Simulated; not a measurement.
# CuO (Cccm): further runs

Aim: see how the results for CuO move with the level of theory and the settings. Levels: PBE, PBEsol, LDA. Tasks: relaxation of cell and atoms.

Program: an electronic-structure code. These are calculated values, not measurements. Logs are shortened: lines on timing, memory, paths and dates and some standing lists are left out, and cuts for length are marked.

### 1 Starting point

The structure is orthorhombic, space group Cccm (No. 66). The conventional cell has a = 3.982 Å, b = 4.307 Å, c = 5.156 Å, α = 90.00°, β = 90.00°, γ = 90.00°. Around Cu (site symmetry 2/m) lie 4 O at 1.95 Å. O (site symmetry 222) is surrounded by 4 Cu at 1.95 Å.

Measurements of this composition are mostly on another form, of space group No. 15.

### 2 Relaxation of cell and atoms, PBE

Contents of input.yaml:

```yaml
crystal:
  lattice:
    - [1.990968, -2.15355, 0.0]
    - [1.990968, 2.15355, 0.0]
    - [0.0, 0.0, 5.155928]
  atoms:
    - { symbol: Cu, position: [0.5, 0.0, 0.0] }
    - { symbol: Cu, position: [0.0, 0.5, 0.5] }
    - { symbol: O, position: [0.5, 0.5, 0.25] }
    - { symbol: O, position: [0.5, 0.5, 0.75] }
kpoints:
  mp_grid: { grid: [7, 7, 4] }
scf:
  occupations: { method: fermi_dirac, width: 0.05 }
hamiltonian:
  xc: pbe
  pseudopotentials: { kind: all_electron, lapw: { basis_error: 0.002 } }
output:
  forces: true
  stress: true
relax:
  f_tol: 0.02
  max_steps: 60
  cell: {}
```

Potentials or basis: all-electron LAPW, scalar-relativistic.

The run is started by

```bash
> dft run input.yaml --threads 2 --pin off --max-ram 6144MiB --backend cpu --events-out ev --progress --plain --runs-dir out
```

Output:

```text
Warning: RAYON_NUM_THREADS=2 ignored (pool sized by the plan → 2); use --threads N
The last accepted step is kept in <dir> (removed where the run ends without a failure and the disk answers)
LAPW: plane waves up to 10.661 Å⁻¹, error target 2.0e-3 eV per atom; small_component_spin mean_spin; O in spheres of 0.846 Å, 8 of its electrons in bands, Dirac shells []; Cu in spheres of 1.048 Å, 19 of its electrons in bands, Dirac shells [] (how accurate: hamiltonian.pseudopotentials.lapw.basis_error, Limitations)
Engine: dft, aarch64-unknown-linux-gnu
Pseudopotentials: kind: all_electron
Pseudopotential: Cu, LAPW, valence charge 19, lapw/all_electron/scalar/gaussian/Cu, Koelling and Harmon's equation, gaussian nucleus
Pseudopotential: O, LAPW, valence charge 8, lapw/all_electron/scalar/gaussian/O, Koelling and Harmon's equation, gaussian nucleus
Functional definition: PBE
  parameter kappa = 0.804
  parameter beta = 0.06672455060314922
  exchange = pbe_x(kappa = kappa, mu = beta*pi^2/3)
  correlation = pbe_c(beta = beta)
Crystal: 4 atoms, lattice volume = 44.214 Å³
Basis set: ecut = 433.04509456884574 eV, 897 PW (Γ), exchange–correlation at level 2
Bands: 33, of which v1, the nominal top of the filled ones, is band 27 counted from 1 (26 counted from 0)
Symmetry: 8 space group operations
Space group: Cccm (ITA 66), of the structure as read, at distance tolerance 3.5e-5 Å
k-points: 48 of 196
Non-local potential: Cu, projectors of the file, none
Non-local potential: O, projectors of the file, none
Initial density: superposition of atomic densities (chi_scale 0.1, normalization cell, long waves kept (reshape's long-wave potential 0.00 eV rms))
Initial wavefunctions: plane waves of lowest kinetic energy (no species holds an atomic orbital)
Functional: x = pbe(κ = 0.804, μ = 0.2195149727645171), c = pbe(β = 0.06672455060314922)
iter 1 solved again at ethr=2.44e-2 eV; its pass at ethr=1.00e-1 eV (dr2=1.32e1 eV) is discarded
SCF iter   1: F=—  HF=-94168.981978 eV  |F-HF|=—  |Δ(HF+E_count)|=         —  Δρ=1.64e-1  dr2=1.32e1  ethr=2.44e-2  ⟨swp⟩=2.0  Hψ=9974  notcnv=0
preconditioner: auto → LDOS  [metal: Δε(μ)=0.014 eV  Ē_g=11.830 eV  σ=0.050 eV  W_gap=0.07  n_scr=16 (ndim 8)  ℏωp=32.6 eV  f_vac=0.012  D(μ)=5.78/eV (n_scr^D=86)  β→1.0]
SCF iter   2: F=—  HF=-94164.565271 eV  |F-HF|=—  |Δ(HF+E_count)|=    4.42e0  Δρ=9.47e-2  dr2=4.55e0  ethr=2.44e-2  ⟨swp⟩=2.0  Hψ=4754  notcnv=0
SCF iter   3: F=—  HF=-94163.884976 eV  |F-HF|=—  |Δ(HF+E_count)|=   6.80e-1  Δρ=5.75e-2  dr2=1.53e0  ethr=8.43e-3  ⟨swp⟩=2.0  Hψ=4797  notcnv=0
iter 4 solved again at ethr=5.71e-5 eV; its pass at ethr=2.83e-3 eV (dr2=3.08e-2 eV) is discarded
SCF iter   4: F=—  HF=-94162.620422 eV  |F-HF|=—  |Δ(HF+E_count)|=    1.26e0  Δρ=1.25e-2  dr2=3.08e-2  ethr=5.71e-5  ⟨swp⟩=2.0  Hψ=8144  notcnv=0
SCF iter   5: F=—  HF=-94162.698416 eV  |F-HF|=—  |Δ(HF+E_count)|=         —  Δρ=3.09e-3  dr2=2.58e-3  ethr=5.70e-5  ⟨swp⟩=2.1  Hψ=4850  notcnv=0
the basis was enlarged: its passes take 466.1 KiB over the memory plan, 2 of 2 planned eigensolver slots
SCF iter   6: F=—  HF=-94162.702021 eV  |F-HF|=—  |Δ(HF+E_count)|=   3.61e-3  Δρ=2.97e-4  dr2=4.70e-5  ethr=4.77e-6  ⟨swp⟩=2.1  Hψ=4601  notcnv=0
SCF iter   7: F=—  HF=-94162.702025 eV  |F-HF|=—  |Δ(HF+E_count)|=   3.44e-6  Δρ=4.91e-5  dr2=5.11e-7  ethr=8.71e-8  ⟨swp⟩=2.0  Hψ=4593  notcnv=0
SCF iter   8: F=-94162.702025 eV  HF=-94162.702025 eV  |F-HF|=5.33e-8  |Δ(HF+E_count)|=   6.47e-7  Δρ=1.37e-5  dr2=6.95e-8  ethr=9.46e-10  ⟨swp⟩=3.0  Hψ=4823  notcnv=0
SCF 1 converged in 8 iterations: F = -94162.702025 eV  dr2 = 6.95e-8
relax step   1: F+E_penalty+E_count = -94162.70202510 eV  Δ(F+E_penalty+E_count) = +0.000e0 eV  max|allowed force component| = 4.163e-17 eV/Å  Δτ_max = 0.0000 Å  P = +1.415 GPa  Ω = 44.214 Å³  (8 SCF iters, accepted)
[... 51 lines left out ...]
Basis set: ecut = 429.39638296418946 eV, 853 PW (Γ), exchange–correlation at level 2
iter 1 solved again at ethr=5.96e-11 eV; its pass at ethr=1.00e-1 eV (dr2=3.22e-8 eV) is discarded
SCF iter   1: F=—  HF=-94162.710884 eV  |F-HF|=—  |Δ(HF+E_count)|=         —  Δρ=4.91e-5  dr2=3.39e-8  ethr=5.96e-11  ⟨swp⟩=5.4  Hψ=11077  notcnv=0  reapply=2
preconditioner: auto → LDOS  [metal: Δε(μ)=0.045 eV  Ē_g=12.025 eV  σ=0.050 eV  W_gap=0.22  n_scr=16 (ndim 8)  ℏωp=32.4 eV  f_vac=0.079  D(μ)=1.50/eV (n_scr^D=16)  β→1.0]
iter 2 solved again at ethr=3.40e-12 eV; its pass at ethr=5.96e-11 eV (dr2=1.84e-9 eV) is discarded
SCF iter   2: F=-94162.710903 eV  HF=-94162.710903 eV  |F-HF|=1.49e-8  |Δ(HF+E_count)|=   1.91e-5  Δρ=2.11e-6  dr2=1.84e-9  ethr=7.49e-12 (applied; sched 3.40e-12)  ⟨swp⟩=2.0  Hψ=8682  notcnv=0
SCF 6 converged in 2 iterations: F = -94162.710903 eV  dr2 = 1.84e-9
relax step   6: F+E_penalty+E_count = -94162.71090331 eV  Δ(F+E_penalty+E_count) = -3.071e-4 eV  max|allowed force component| = 7.633e-17 eV/Å  Δτ_max = 0.0000 Å  P = -0.011 GPa  Ω = 44.778 Å³  stress off target by 3.94e-2 GPa  SCF on the basis re-selected at this cell (its energy is not comparable with the rows above)  (2 SCF iters)
basis re-selected at this cell: Δ(F+E_penalty+E_count) = -3.071e-4 eV, ΔP = -0.001 GPa vs the last step (what re-selecting the basis moved, after the strain that the cell walked since its last selection, with what the two solves' SCF thresholds leave and, on support functions, any second-order correction that the steps lacked; it is no measure of the basis error at this ecutwfc). This SCF's stress stands 3.94e-2 GPa from its target on what of the cell is left free (relax.cell.stress_tol is 5.00e-2 GPa) and its largest allowed force component is 7.63e-17 eV/Å (relax.f_tol is 2.00e-2 eV/Å): within both
SCF converged after 2 iterations
Free energy (F): -94162.710903 eV
Harris-Foulkes:  -94162.710903 eV  (|F-HF|=1.49e-8)
Internal energy: -94162.697864 eV  (E = F + TS)
E sigma→0 (E₀):  -94162.704384 eV
Entropy (-TS):   -0.013039 eV (-3.260 meV/atom)
Fermi energy:    10.660000 eV
--- Per-component energies (eV) ---
  E_band       = -2921.313804
  E_kinetic    = 95703.862553
  E_xc         = -4142.868067
  E_electrostatic = -185723.692350  (all electrons and nuclei)
  E_smearing   = -0.013039  (= −TS)
  E_closure    = 0.000000  (closes the sum)
  E_atoms      = -94142.871920  (free atoms, spherical and without spin; not in F)
  Σ components = -94162.710903   (vs F -94162.710903, Δ=0.00e0)
  Basis errors (estimates in eV, not in F): energy 8.6e-4 per atom: plane waves 7.8e-4 (4.7e-4 summed), levels above the bands 7.9e-94, relativity 2.8e-7, radial functions 7.8e-5, core shells 1.2e-8; eigenvalues (radial functions only) 7.6e-6; not estimated: angular momenta, meshes, grids; target (lapw.basis_error) 2.0e-3; muffin-tin radii O 0.850 Å, Cu 1.052 Å
--- Forces (eV/Å), atoms counted from 1 ---
  atom   1  Cu     0.00000000     0.00000000     0.00000000
  atom   2  Cu     0.00000000     0.00000000     0.00000000
  atom   3  O      0.00000000     0.00000000    -0.00000000
  atom   4  O     -0.00000000    -0.00000000     0.00000000
  max |Σ_I F_I| component: 1.97e-30 eV/Å
--- Stress (GPa, compression-positive) ---
        0.038687      -0.000000      -0.000000
       -0.000000      -0.033155       0.000000
       -0.000000       0.000000      -0.039394
  P = ⅓ Tr σ = -0.0113 GPa (-0.113 kbar)
--- Relaxed structure (5 steps of the walk, 5 accepted, 1 SCFs on fresh bases) ---
  F+E_penalty+E_count = -94162.71090331 eV   max|allowed force component| = 7.633e-17 eV/Å   (the final SCF, on the basis selected at the relaxed cell)
  cell:  # Å, volume = 44.7784 Å³
    - [2.0792508919033463, -2.0887889713013275, 3.614256686635391e-18]
    - [2.0792508919033463, 2.0887889713013275, -3.614256686635393e-18]
    - [-1.684922334200373e-33, -8.653083164918687e-18, 5.1550957168651195]
  atoms:
    - { symbol: Cu, position: [0.5, -2.7755575615628914e-17, 0.0] }
    - { symbol: Cu, position: [-2.8791233511640274e-17, 0.5, 0.5000000000000001] }
    - { symbol: O, position: [0.49999999999999994, 0.49999999999999994, 0.25000000000000006] }
    - { symbol: O, position: [0.49999999999999994, 0.49999999999999994, 0.7500000000000002] }
```

It took 66 s on 2 threads of Arm Neoverse V1, shared host; peak memory 0.52 GiB.

Results:

- Free energy: -94162.7109 eV
- Relaxed volume: 11.19 Å³/atom
- Relaxed cell: a = 2.947 Å, b = 2.947 Å, c = 5.155 Å, α = 90.00°, β = 90.00°, γ = 90.26°
- Space group after relaxing (to 0.05 Å): P4_2/mmc (No. 131)
- Energy gained by relaxing: 2.2 meV/atom
- Ionic steps: 6
- Pressure after relaxing: 0.0 GPa

Step by step:
| step | energy change (eV) | largest force (eV/Å) | volume (Å³) |
| --- | --- | --- | --- |
| 1 | 0.0000 | 0.0000 | 44.21 |
| 2 | -0.0034 | 0.0000 | 44.48 |
| 3 | -0.0078 | 0.0000 | 44.90 |
| 4 | -0.0085 | 0.0000 | 44.77 |
| 5 | -0.0086 | 0.0000 | 44.78 |
| 6 | -0.0089 | 0.0000 | 44.78 |

Final structure:
```
CELL_PARAMETERS angstrom
2.07925 -2.08879 0.00000
2.07925 2.08879 0.00000
0.00000 0.00000 5.15510
ATOMIC_POSITIONS crystal
Cu 0.50000 0.00000 0.00000
Cu 0.00000 0.50000 0.50000
O 0.50000 0.50000 0.25000
O 0.50000 0.50000 0.75000
```

Caveat: the k mesh is thin for a metal, which can move the energy by tens of meV per atom; the run has no spin polarisation.

### 3 Relaxation of cell and atoms, PBEsol

input.yaml, as its differences from that of step 2:

```diff
@@ -15,3 +15,3 @@
 hamiltonian:
-  xc: pbe
+  xc: pbesol
   pseudopotentials: { kind: all_electron, lapw: { basis_error: 0.002 } }
```

Potentials or basis: all-electron LAPW, scalar-relativistic.

The run is started by

```bash
> dft run input.yaml --threads 2 --pin off --max-ram 6144MiB --backend cpu --events-out ev --progress --plain --runs-dir out
```

It took 61 s on 2 threads of Arm Neoverse V1, shared host; peak memory 0.52 GiB.

Results (log left out):

```
Free energy                            : -94076.7342 eV
Relaxed volume                         : 10.66 Å³/atom
Relaxed cell                           : a = 2.893 Å, b = 2.893 Å, c = 5.095 Å, α = 90.00°, β = 90.00°, γ = 90.38°
Space group after relaxing (to 0.05 Å) : P4_2/mmc (No. 131)
Energy gained by relaxing              : 9.4 meV/atom
Ionic steps                            : 6
Pressure after relaxing                : 0.0 GPa
```

Step by step:
| step | energy change (eV) | largest force (eV/Å) | volume (Å³) |
| --- | --- | --- | --- |
| 1 | 0.0000 | 0.0000 | 44.21 |
| 2 | -0.0244 | 0.0000 | 43.41 |
| 3 | -0.0348 | 0.0000 | 42.50 |
| 4 | -0.0373 | 0.0000 | 42.65 |
| 5 | -0.0373 | 0.0000 | 42.65 |
| 6 | -0.0376 | 0.0000 | 42.65 |

Final structure:
```xyz
4
Lattice="2.0392 -2.0526 0.0000 2.0392 2.0526 0.0000 0.0000 0.0000 5.0946" Properties=species:S:1:pos:R:3 pbc="T T T"
Cu    1.0196   -1.0263    0.0000
Cu    1.0196    1.0263    2.5473
O     2.0392    0.0000    1.2736
O     2.0392    0.0000    3.8209
```

Caveat: the k mesh is thin for a metal, which can move the energy by tens of meV per atom; the run has no spin polarisation.

### 4 Relaxation of cell and atoms, LDA

input.yaml, as its differences from that of step 3:

```diff
@@ -15,3 +15,3 @@
 hamiltonian:
-  xc: pbesol
+  xc: lda
   pseudopotentials: { kind: all_electron, lapw: { basis_error: 0.002 } }
```

The run is started by

```bash
> dft run input.yaml --threads 2 --pin off --max-ram 6144MiB --backend cpu --events-out ev --progress --plain --runs-dir out
```

It took 70 s on 2 threads of Arm Neoverse V1, shared host; peak memory 0.51 GiB.

It converged, with:

```yaml
Free_energy: -93999.7688 eV
Relaxed_volume: 10.28 Å³/atom
Relaxed_cell: a = 2.854 Å, b = 2.854 Å, c = 5.047 Å, α = 90.00°, β = 90.00°, γ = 90.31°
Space_group_after_relaxing_to_0.05_Å: P4_2/mmc (No. 131)
Energy_gained_by_relaxing: 33.1 meV/atom
Ionic_steps: 7
Pressure_after_relaxing: 0.0 GPa
```

The path:
| step | energy change (eV) | largest force (eV/Å) | volume (Å³) |
| --- | --- | --- | --- |
| 1 | 0.0000 | 0.0000 | 44.21 |
| 2 | -0.0949 | 0.0000 | 42.58 |
| 3 | -0.1284 | 0.0000 | 40.80 |
| 4 | -0.1297 | 0.0000 | 41.05 |
| 5 | -0.1320 | 0.0000 | 41.10 |
| 6 | -0.1320 | 0.0000 | 41.11 |
| 7 | -0.1323 | 0.0000 | 41.11 |

Final structure:
```
CELL_PARAMETERS angstrom
2.01271 -2.02348 0.00000
2.01271 2.02348 0.00000
0.00000 0.00000 5.04739
ATOMIC_POSITIONS crystal
Cu 0.50000 0.00000 0.00000
Cu 0.00000 0.50000 0.50000
O 0.50000 0.50000 0.25000
O 0.50000 0.50000 0.75000
```

Caveat: the k mesh is thin for a metal, which can move the energy by tens of meV per atom; the run has no spin polarisation.

### 5 Summary

| level | pressure (GPa) | relaxed volume (Å³/atom) |
| --- | --- | --- |
| PBE | 0.0 | 11.19 |
| PBEsol | 0.0 | 10.66 |
| LDA | 0.0 | 10.28 |

Alike in all rows: task relaxation of cell and atoms; potentials or basis all-electron LAPW, scalar-relativistic; no spin polarisation; cell relaxed; k mesh 7 × 7 × 4; smearing fermi-dirac 0.05 eV; basis error allowed 0.002 eV/atom.

Caveats: the k mesh is thin for a metal, which can move the energy by tens of meV per atom; the run has no spin polarisation.

Compare energies only between runs with the same functional and basis.
